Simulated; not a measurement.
**LaPtSi (I4_1md): the equilibrium volume**

Aim: the volume at which the pressure of LaPtSi (I4_1md) vanishes.

Program: an electronic-structure code. Level of theory: DFT PBE, scalar-relativistic, plane waves, PAW. These are calculated values, not measurements.

2 further runs of the same task are left out: 1 that didn't finish, 1 set aside as unsound or not needed. Runs told in other sessions of the task aren't counted.

**1. The system as given**

Symmetry: I4_1md, No. 109, tetragonal system. Conventional cell: a = 4.284 Å, b = 4.284 Å, c = 14.660 Å, α = 90.00°, β = 90.00°, γ = 90.00°. La (site symmetry 2mm) is surrounded by 6 Pt at 3.20 to 3.29 Å and 6 Si at 3.25 to 3.28 Å. Pt (site symmetry 2mm) has 3 Si at 2.46 Å in its first shell of neighbours. Around Si (site symmetry 2mm) lie 3 Pt at 2.46 Å and 6 La at 3.25 to 3.28 Å.

As a file:

```
CELL_PARAMETERS angstrom
-2.14196 2.14196 7.32991
2.14196 -2.14196 7.32991
2.14196 2.14196 -7.32991
ATOMIC_POSITIONS crystal
La 0.07996 0.07996 0.00000
La 0.82996 0.32996 0.50000
Pt 0.66741 0.66741 0.00000
Pt 0.41741 0.91741 0.50000
Si 0.49963 0.49963 0.00000
Si 0.24963 0.74963 0.50000
```

**2. At the starting volume (PBE, 6×6×6 mesh)**

File input.yaml:

```yaml
crystal:
  lattice:
    - [-2.14195504, 2.14195504, 7.3299094]
    - [2.14195504, -2.14195504, 7.3299094]
    - [2.14195504, 2.14195504, -7.3299094]
  atoms:
    - { symbol: La, position: [0.07996413, 0.07996413, 0.0] }
    - { symbol: La, position: [0.82996413, 0.32996413, 0.5] }
    - { symbol: Pt, position: [0.66740911, 0.66740911, 0.0] }
    - { symbol: Pt, position: [0.41740911, 0.91740911, 0.5] }
    - { symbol: Si, position: [0.49962576, 0.49962576, 0.0] }
    - { symbol: Si, position: [0.24962576, 0.74962576, 0.5] }
basis:
  ecutwfc: 420
kpoints:
  mp_grid: { grid: [6, 6, 6] }
hamiltonian:
  xc: pbe
scf:
  occupations: { method: gaussian, width: 0.1 }
output:
  forces: true
  stress: true
  eigenvalues: true
```

Run with:

```sh
dft run input.yaml --threads 8 --pin off --max-ram 14336MiB --backend cpu --events-out ev --progress --plain --runs-dir out
```

The log of the run:

```text
Warning: RAYON_NUM_THREADS=8 ignored (pool sized by the plan → 8); use --threads N
basis.fft_grid_basis auto: the FFT boxes are laid along the combinations [[1, 0, 1], [0, 1, 1], [0, 0, 1]] of the cell's own vectors, 4.284, 4.284 and 7.931 Å long. The dense box has 30×30×54 points. Along the cell's own vectors, as sized, it would have 54×54×54, 3.24 times as many. Of the 8 symmetry operations that the crystal satisfies within crystal.symmetry.tolerance (time reversal apart; of a slab, those that keep its plane) the dense box along the cell's own vectors carries 8, and the one as laid loses 6 of those. basis.fft_grid_basis: typed keeps the cell's own vectors: state it where this run's energies or levels are differenced outside the engine with another run's, or held beside a run that keeps those vectors.
Engine: dft, aarch64-unknown-linux-gnu
Pseudopotentials: kind: paw
Pseudopotential: La, paw, valence charge 11, recommended cutoff 420 eV (normal), La.paw
Pseudopotential: Pt, paw, valence charge 18, recommended cutoff 420 eV (normal), Pt.paw
Pseudopotential: Si, paw, valence charge 4, recommended cutoff 420 eV (normal), Si.paw
Functional definition: PBE
  parameter kappa = 0.804
  parameter beta = 0.06672455060314922
  exchange = pbe_x(kappa = kappa, mu = beta*pi^2/3)
  correlation = pbe_c(beta = beta)
Crystal: 6 atoms, lattice volume = 134.518 Å³
Basis set: ecut = 420 eV, 2601 PW (Γ), FFT grids on a1+a3, a2+a3, a3, exchange–correlation on 60×60×108 points (8 copies of the dense FFT grid, shifted against one another)
Bands: 40, of which v1, the nominal top of the filled ones, is band 33 counted from 1 (32 counted from 0)
Symmetry: 8 space group operations
Space group: I41md (ITA 109), of the structure as read, at distance tolerance 5.1e-5 Å
k-points: 30 of 216 (time reversal used)
Non-local potential: La, projectors of the file, l = 0: 3, l = 1: 2, l = 2: 2, l = 3: 3
Non-local potential: Pt, projectors of the file, l = 0: 3, l = 1: 2, l = 2: 2, l = 3: 1
Non-local potential: Si, projectors of the file, l = 0: 2, l = 1: 2, l = 2: 2
PAW form: soft (Blöchl's): semilocal exchange-correlation on the pseudo side does not see the compensation charge
PAW one-centre angular grid: La, 590 points (default); XC on 64 Gauss nodes
PAW one-centre angular grid: Pt, 590 points (default); XC on 64 Gauss nodes
PAW one-centre angular grid: Si, 110 points (default); XC on 64 Gauss nodes
Initial density: superposition of atomic densities (neutral atoms: chi_scale 0, normalization atom), corrected by the library's trained network
Initial wavefunctions: pseudopotential atomic-orbital guess
Functional: x = pbe(κ = 0.804, μ = 0.2195149727645171), c = pbe(β = 0.06672455060314922)
SCF iter   1: F=—  HF=-38824.748627 eV  |F-HF|=—  |Δ(HF+E_count)|=         —  Δρ=3.49e-3  dr2=1.82e-2  ethr=1.77e-3  ⟨swp⟩=6.6  Hψ=4972  notcnv=0
preconditioner: auto → Kerker (q_TF=auto, 2.423 Å⁻¹)  [metal: Δε(μ)=0.041 eV  Ē_g=8.412 eV  σ=0.100 eV  W_gap=0.22  n_scr=32 (ndim 8)  ℏωp=21.7 eV  f_vac=0.000  D(μ)=3.46/eV (n_scr^D=24)]
SCF iter   2: F=—  HF=-38824.748282 eV  |F-HF|=—  |Δ(HF+E_count)|=   3.45e-4  Δρ=1.79e-3  dr2=4.88e-3  ethr=2.76e-5  ⟨swp⟩=2.1  Hψ=2422  notcnv=0
SCF iter   3: F=—  HF=-38824.748147 eV  |F-HF|=—  |Δ(HF+E_count)|=   1.35e-4  Δρ=8.34e-4  dr2=1.49e-3  ethr=7.40e-6  ⟨swp⟩=2.6  Hψ=1926  notcnv=0
SCF iter   4: F=—  HF=-38824.747973 eV  |F-HF|=—  |Δ(HF+E_count)|=   1.74e-4  Δρ=2.19e-4  dr2=1.02e-4  ethr=2.25e-6  ⟨swp⟩=2.0  Hψ=1548  notcnv=0
SCF iter   5: F=—  HF=-38824.747961 eV  |F-HF|=—  |Δ(HF+E_count)|=   1.21e-5  Δρ=5.90e-5  dr2=5.27e-6  ethr=1.55e-7  ⟨swp⟩=2.5  Hψ=2008  notcnv=0
SCF iter   6: F=—  HF=-38824.747965 eV  |F-HF|=—  |Δ(HF+E_count)|=   3.57e-6  Δρ=1.33e-5  dr2=2.10e-7  ethr=7.99e-9  ⟨swp⟩=2.4  Hψ=2009  notcnv=0
SCF iter   7: F=-38824.747965 eV  HF=-38824.747965 eV  |F-HF|=5.17e-10  |Δ(HF+E_count)|=   8.58e-8  Δρ=2.74e-6  dr2=1.14e-8  ethr=1.52e-10  ⟨swp⟩=13.8  Hψ=5970  notcnv=0
SCF 1 converged in 7 iterations: F = -38824.747965 eV  dr2 = 1.14e-8
SCF converged after 7 iterations
Free energy (F): -38824.747965 eV
Harris-Foulkes:  -38824.747965 eV  (|F-HF|=5.17e-10)
Internal energy: -38824.730300 eV  (E = F + TS)
E sigma→0 (E₀):  -38824.739132 eV
Entropy (-TS):   -0.017665 eV (-2.944 meV/atom)
Fermi energy:    13.265689 eV
--- Per-component energies (eV) ---
  E_band       = -600.497925
  E_kinetic    = 1742.917714
  E_local      = -5664.834097  (includes V_loc(G=0)·N_el)
  E_nonlocal   = 639.016849
  E_hartree    = 2196.064722
  E_xc         = -915.598844
  E_vxc        = -998.125287  (∫ρ·V_xc dr)
  E_paw        = -30766.885258  (= ΣΔE_a)
  E_vpaw       = -711.602955  (= ΣTr[D̂ρ^β])
  E_aug_tail   = 0.000409  (compensation charges beyond the density's cutoff)
  E_ewald      = -6055.411795
  E_smearing   = -0.017665  (= −TS)
  E_closure    = 0.000000  (closes the sum)
  Σ components = -38824.747965   (vs F -38824.747965, Δ=0.00e0)
--- Forces (eV/Å), atoms counted from 1 ---
  atom   1  La    -0.00000000    -0.00000000    -0.02934112
  atom   2  La    -0.00000000     0.00000000    -0.02934112
  atom   3  Pt    -0.00000000     0.00000000     0.00640765
  atom   4  Pt    -0.00000000     0.00000000     0.00640765
  atom   5  Si    -0.00000000     0.00000000     0.02294098
  atom   6  Si    -0.00000000    -0.00000000     0.02294098
  max |Σ_I F_I| component: 1.50e-5 eV/Å
--- Stress (GPa, compression-positive) ---
       -0.291790       0.000000      -0.000000
        0.000000      -0.291790      -0.000000
       -0.000000      -0.000000      -0.227205
  P = ⅓ Tr σ = -0.2703 GPa (-2.703 kbar)
--- Band table (eV; the first three rows and the last of 30) ---
  k-point 0: bands = ["-85.2748", "-85.2748", "-39.5515", "-39.5501", "-39.5501", "-39.5497", "-39.3938", "-39.3938", "-19.1954", "-19.1613", "-3.2664", "-2.8573", "-2.8573", "-2.8113", "-2.8113", "-2.7970", "3.8676", "5.4917", "8.0910", "8.3388", "8.9355", "8.9355", "9.3965", "9.5168", "9.7927", "9.8394", "9.8394", "10.0477", "10.4051", "12.8187", "12.8187", "13.4814", "13.5967", "13.5968", "13.8383", "13.9855", "15.2922", "15.2922", "15.3730", "15.4378"]
  k-point 1: bands = ["-85.2748", "-85.2748", "-39.5514", "-39.5504", "-39.5503", "-39.5497", "-39.3940", "-39.3940", "-19.1850", "-19.1566", "-3.2049", "-2.9540", "-2.9214", "-2.9087", "-2.8783", "-2.7894", "4.3490", "5.5119", "8.2285", "8.5028", "8.7065", "9.1703", "9.3930", "9.4714", "9.7359", "9.8861", "10.0025", "10.1011", "10.4716", "11.8913", "12.1292", "12.7961", "13.2438", "13.9015", "14.4350", "14.6693", "15.0065", "15.2462", "15.2912", "15.3557"]
  k-point 2: bands = ["-85.2748", "-85.2748", "-39.5512", "-39.5510", "-39.5505", "-39.5499", "-39.3943", "-39.3943", "-19.1640", "-19.1490", "-3.1138", "-3.0885", "-3.0397", "-3.0279", "-2.9627", "-2.8252", "4.9964", "5.4962", "8.0913", "8.7044", "8.9904", "9.1854", "9.4384", "9.6587", "9.7243", "10.0237", "10.2088", "10.4336", "10.7730", "11.2005", "11.5970", "12.1137", "12.8660", "12.9274", "13.9615", "14.1196", "15.2837", "15.3221", "15.3511", "15.4428"]
  k-point 29: bands = ["-85.2748", "-85.2748", "-39.5506", "-39.5506", "-39.5502", "-39.5502", "-39.3938", "-39.3938", "-19.1784", "-19.1784", "-3.0435", "-3.0435", "-2.8729", "-2.8729", "-2.7952", "-2.7952", "4.5871", "4.5871", "8.2274", "8.2274", "8.8413", "8.8413", "9.5390", "9.5390", "9.9158", "9.9158", "9.9691", "9.9691", "11.6004", "11.6004", "12.8194", "12.8194", "13.5972", "13.5972", "14.0189", "14.0189", "15.3022", "15.3022", "15.4441", "15.4441"]
```

Wall time 2 s (8 threads of Arm Neoverse V2, shared host); peak memory 0.58 GiB.

In short: volume 22.420 Å³/atom, pressure -0.27 GPa, no gap.

(Part 1 of 2 ends here.)
